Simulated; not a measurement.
# Phonon-limited resistivity of Ti2Pd — the program, plane waves and PAW

Space group I4/mmm (No. 139), 3 atoms in the cell of the first input below: a = 5.354 Å, b = 5.354 Å, c = 5.354 Å, α = 146.48°, β = 146.48°, γ = 48.14°.

The structure is a measured one, not always of the ambient phase, relaxed without spin–orbit coupling to zero pressure (pressure 0.0 GPa with this functional, without spin–orbit coupling). Functional: PBEsol.

Input:

```yaml
crystal:
  lattice:
    - [-1.544218473, 1.544218473, 4.8888106214]
    - [1.544218473, -1.544218473, 4.8888106214]
    - [1.544218473, 1.544218473, -4.8888106214]
  atoms:
    - { symbol: Ti, position: [0.3358135352, 0.3358135352, 0.0] }
    - { symbol: Ti, position: [0.6641864648, 0.6641864648, 0.0] }
    - { symbol: Pd, position: [0.0, 0.0, 0.0] }
basis:
  ecutwfc: 420
  ecutrho_ratio: 4
kpoints:
  mp_grid: { grid: [16, 16, 16] }
hamiltonian:
  xc: pbesol
scf:
  occupations: { method: methfessel_paxton, width: 0.2 }
output: {}
phonons:
  supercell: [2, 2, 2]
  qpath:
    path:
      - [[0.0, 0.0, 0.0], [0.0, 0.0, 0.5], [0.25, 0.25, 0.25], [0.0, 0.5, 0.0], [0.0, 0.0, 0.0], [0.5, 0.5, -0.5], [0.27494314, 0.72505686, -0.27494314]]
      - [[-0.27494314, 0.27494314, 0.27494314], [0.0, 0.0, 0.0]]
      - [[0.0, 0.0, 0.5], [-0.04988627, 0.04988627, 0.5]]
      - [[0.5, 0.5, -0.04988627], [0.5, 0.5, -0.5]]
    npoints: 6
  electrical_resistivity: { mesh: [32, 32, 32], temperatures: [50, 100, 200, 300, 500] }
  superconductivity: { mesh: [32, 32, 32], eliashberg_equations: false }
```

```bash
dft run input.yaml --threads 8 --pin off --max-ram 15360MiB --backend cpu --events-out ev --progress --plain --runs-dir out
```

Time: 17 min on 8 threads of AMD EPYC 7R43 64-Core Processor (Zen 3) (shared host), peak memory 11 GiB.

λ_tr,xx from the finest mesh down: 0.272, 0.270, 0.288. The next coarser mesh moves the resistivity at 300 K by 1 % along the axis that moves most.

The run gives λ_tr,xx = 0.272 and a Drude plasma energy ħω_p,xx = 4.77 eV.

Task: Estimate the resistivity along x at 300 K from the high-temperature formula.

Result: ħ/τ = 2π λ_tr k_B T = 0.0442 eV and ρ = 1/(ε0 ω_p² τ) = 14.44 μΩ cm. The Boltzmann solution gives 13.41 μΩ cm, so the estimate is 8 % high.

```
T (K)  ρ_xx (μΩ cm)  ρ_zz (μΩ cm)  formula, xx  R_H, field along x (10⁻¹¹ m³/C)  R_H, field along z (10⁻¹¹ m³/C)
   50          0.65          0.80         2.41                             14.3                              -17
  100          2.98          3.73         4.81                               12                            -14.4
  200          8.30         10.71         9.63                             10.5                            -12.7
  300         13.41         17.41        14.44                             10.5                            -12.3
  500         23.48         30.58        24.07                             10.8                            -12.3
```

The sign of R_H depends on the direction of the field, so it shows no single kind of carrier. At 300 K the next coarser mesh moves R_H by up to 6 %.

At 50 K the solution is 0.27 times the linear formula, and at 500 K 0.98 times. The formula is meant for temperatures above the phonon energies and for bands that vary little within k_B T.

Caveats: small supercell, couplings not converged in it.

Phonon scattering makes Ti2Pd a moderately anisotropic metal, with a higher resistivity along z than along x at every temperature. The anisotropy may come from smaller Fermi velocities along the stacking axis, stronger transport coupling for that direction, or both; the xx values alone can't separate them.

The shortfall from the linear formula at 50 K is the usual Bloch–Grüneisen behaviour: few phonons are thermally excited, and those that remain mostly scatter electrons through small angles, which degrades the current little. As the modes approach classical occupation, the two results converge. Because both rest on the same couplings, this agreement supports the high-temperature approximation, not the coupling strength itself.

The opposite Hall signs suggest a Fermi surface with both electron-like and hole-like curvature, weighted differently by the two field directions. The larger Hall coefficients at low temperature probably reflect scattering that varies more strongly over that surface, so they shouldn't be converted into a carrier density. In a real sample, defects would add a residual resistivity, which matters most at 50 K.
